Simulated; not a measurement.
# Calculated gradients and hyperfine constants around a point defect for WS2 with fluorine replacing S

Defect: fluorine replacing S, neutral cell, 36 atoms; a supercell of WS2 (space group P6_3/mmc) built from an entry of the Crystallography Open Database (COD), with the ions relaxed around the defect (PBE).

```cif
data_structure
_symmetry_space_group_name_H-M 'P 1'
_symmetry_Int_Tables_number 1
_cell_length_a 6.3600
_cell_length_b 9.5400
_cell_length_c 12.5000
_cell_angle_alpha 90.000
_cell_angle_beta 90.000
_cell_angle_gamma 120.000
_cell_volume 656.82
loop_
_atom_site_label
_atom_site_type_symbol
_atom_site_fract_x
_atom_site_fract_y
_atom_site_fract_z
_atom_site_occupancy
W1 W 0.16750 0.22174 0.25026 1
W2 W 0.16755 0.55498 0.25049 1
W3 W 0.16753 0.88843 0.25044 1
W4 W 0.66749 0.22164 0.25038 1
W5 W 0.66735 0.55501 0.25051 1
W6 W 0.66769 0.88850 0.25057 1
W7 W 0.34076 0.10659 0.75683 1
W8 W 0.32954 0.44190 0.74702 1
W9 W 0.33477 0.77780 0.74741 1
W10 W 0.83804 0.11415 0.74749 1
W11 W 0.83127 0.44183 0.74925 1
W12 W 0.83514 0.77830 0.74766 1
F13 F 0.13462 0.24290 0.63552 1
S14 S 0.16450 0.55476 0.62294 1
S15 S 0.17000 0.89488 0.62426 1
S16 S 0.65755 0.22044 0.62461 1
S17 S 0.66394 0.55235 0.62290 1
S18 S 0.67264 0.89206 0.62228 1
S19 S 0.33416 0.11053 0.12476 1
S20 S 0.33423 0.44401 0.12485 1
S21 S 0.33440 0.77729 0.12503 1
S22 S 0.83414 0.11045 0.12488 1
S23 S 0.83419 0.44405 0.12494 1
S24 S 0.83403 0.77725 0.12499 1
S25 S 0.16989 0.22120 0.87194 1
S26 S 0.17081 0.55511 0.87304 1
S27 S 0.16495 0.88223 0.87669 1
S28 S 0.67518 0.21980 0.87744 1
S29 S 0.66129 0.55462 0.87261 1
S30 S 0.66982 0.89155 0.87216 1
S31 S 0.33399 0.11077 0.37592 1
S32 S 0.33384 0.44357 0.37598 1
S33 S 0.33416 0.77733 0.37599 1
S34 S 0.83469 0.11091 0.37599 1
S35 S 0.83401 0.44375 0.37593 1
S36 S 0.83435 0.77733 0.37604 1
```

Atoms are numbered from 1 in the order listed; like atoms form one site, named after its first atom.

The defect sits at fractional position (0.1346, 0.2429, 0.6355).

Computed with an electronic-structure code: DFT, PBE, plane waves and PAW, scalar-relativistic, collinear spin, 420 eV cutoff, Γ-centred 4×3×2 k-points, Fermi–Dirac smearing 0.01 eV. Start moments as typed (μB): 1 on each F, none on the rest.

V_zz is the principal component of the electric field gradient with the largest magnitude, η = (V_xx − V_yy)/V_zz and C_Q = eQV_zz/h.

Moments used: Q(33S) = -69.40 mb. A dash for C_Q marks nuclei without such a moment.

A_iso = (2μ₀/3) g_e μB g_N μN ρ_s(0)/(2S h), the Fermi-contact part, from the all-electron spin density at the nucleus; none is given for heavy atoms that carry spin.

The last gradient column comes from a run on the pure host: its own cell of 6 atoms at the same lattice, PBE, 12×12×3 k-points, ions relaxed with PBE. Small differences can come from the two k-meshes.

Q: What gradients do the nuclei at and around the defect feel?

A: The cell carries 1 unpaired electron (S = 1/2).

| site | atoms alike | distance (Å) | V_zz (10²¹ V/m²) | η | C_Q (MHz) | V_zz (η) in the pure host | m (μB) | A_iso (MHz) |
| --- | --- | --- | --- | --- | --- | --- | --- | --- |
| F | 1 | 0.00 | -9.58 | 0.43 | – | S -4.57 (0.00) | 0.06 | 606.6 (19F) |
| W10 | 1 | 2.17 | -21.5 | 0.73 | – | -17.56 (0.00) | 0.05 | – |
| W8 | 1 | 2.17 | -22.2 | 0.85 | – | -17.56 (0.00) | 0.04 | – |
| W7 | 1 | 2.72 | -18.85 | 0.83 | – | -17.56 (0.00) | 0.38 | – |
| S14 | 1 | 2.89 | -4.22 | 0.37 | 7.09 | -4.57 (0.00) | 0.00 | 2.4 (33S) |
| S16 | 1 | 2.94 | -3.92 | 0.74 | 6.57 | -4.57 (0.00) | 0.00 | 1.0 (33S) |
| W3 | 1 | 5.95 | -17.51 | 0.00 | – | -17.56 (0.00) | 0.00 | 0.0 (183W) |
| S21 | 1 | 7.65 | -4.58 | 0.00 | 7.69 | -4.57 (0.00) | 0.00 | -0.1 (33S) |

The nearest sites are listed, then the nearest (where missing) and the farthest of each element: 8 of 34 sites, with |V_zz| up to 17.61 on the others.

Against the pure host, among the host's own atoms, the gradient tensor moves most on W8 at 2.17 Å, by 20.8 along its most changed direction (V_zz from -17.56 to -22.2); on S21, the farthest listed (7.65 Å), it moves by 0.02.

The impurity has 2 W at 2.17 Å, angle 92°; also 1 W at 2.72 Å.

The defect repeats with the cell of 36 atoms, so it feels its images. S21 lies about as near to a second image as to the first, so V_zz and η there (zeros too) aren't those beside a lone defect. The shape of the repeated cell lowers the symmetry of the defect's site from 3m to 1, so η and the spread among like neighbours partly reflect the cell. Without spin–orbit coupling the gradients at and beside W can be off by some per cent, at some sites by far more. The run lost most of its start moments on F; a state with other moments may lie lower. Semilocal functionals spread defect spins too far and underestimate core polarisation. Measured constants also hold orbital terms, which on transition-metal ions can be as large as the contact part and opposite in sign.

Cost: of two timed runs behind this (inputs of 6 to 36 atoms), the shorter needed 1.9 min of wall time and the longer 38 min, on 1 to 4 threads of Arm Neoverse N1 or Arm Neoverse V2. Launch command of the longer: `dft run input.yaml --threads 4 --pin off --max-ram 10240MiB --backend cpu --events-out ev --progress --plain --runs-dir out`. The machines were shared with other jobs. The program was a development build.
